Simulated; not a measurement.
Crystal: BaMn2As2.

```
Ba As Mn
1.0
    -2.13184    2.13184    6.69049
     2.13184   -2.13184    6.69049
     2.13184    2.13184   -6.69049
Ba As Mn
1 2 2
Direct
  0.00000 0.00000 0.00000
  0.36192 0.36192 0.00000
  0.63808 0.63808 0.00000
  0.25000 0.75000 0.50000
  0.75000 0.25000 0.50000
```

The cell is a database's computed one.

Base run:

| Item | Value |
| --- | --- |
| Program | unnamed code |
| Functional | PBEsol |
| Potentials or basis | built-in PAW |
| Cutoff | 420 eV (not typed: the program's choice for these potentials) |
| k mesh | 7 × 7 × 7 |
| Occupations | fermi-dirac, width 0.05 eV |
| Spin | non-collinear spin, ferromagnetic start, spin-orbit coupling |
| Starting moments | [[0.0, 0.0, 0.0], [0.0, 0.0, 0.0], [0.0, 0.0, 0.0], [0.0, 0.0, 4.0], [0.0, 0.0, 4.0]] μB |

Its results: band gap on the k mesh none (metal or under the smearing width); pressure -6.7 GPa; net moment 7.86 μB per cell; largest force 0.728 eV/Å.

The run is repeated on the same cell with these changes: functional from PBEsol to PBE. What comes out?

Band gap on the k mesh none (metal or under the smearing width); pressure -3.7 GPa; net moment 7.90 μB per cell; largest force 0.543 eV/Å.

PBE binds less tightly than PBEsol, so the same cell stands under more pressure.

Caveats: only a ferromagnetic start was run, and an antiferromagnetic order may lie lower in energy; the thresholds are loose for stress; the PAW data sets come from PBE, with cores solved anew for the run's functional, which leaves a small shift of forces and pressure (some runs).

Wall-clock times with 5 atoms in the input: PBEsol band structure with spin-orbit coupling, 8.3 min; PBE band structure with spin-orbit coupling, 12 min. They ran on 2 threads of Intel Xeon at 2.5 GHz (Skylake/Cascade Lake). Launch command: `dft run input.yaml --threads 2 --pin off --max-ram 5632MiB --backend cpu --events-out ev --progress --plain --runs-dir out`. Each time covers all that its run computed. The hosts were shared, so the times are rough. The program was a development build.
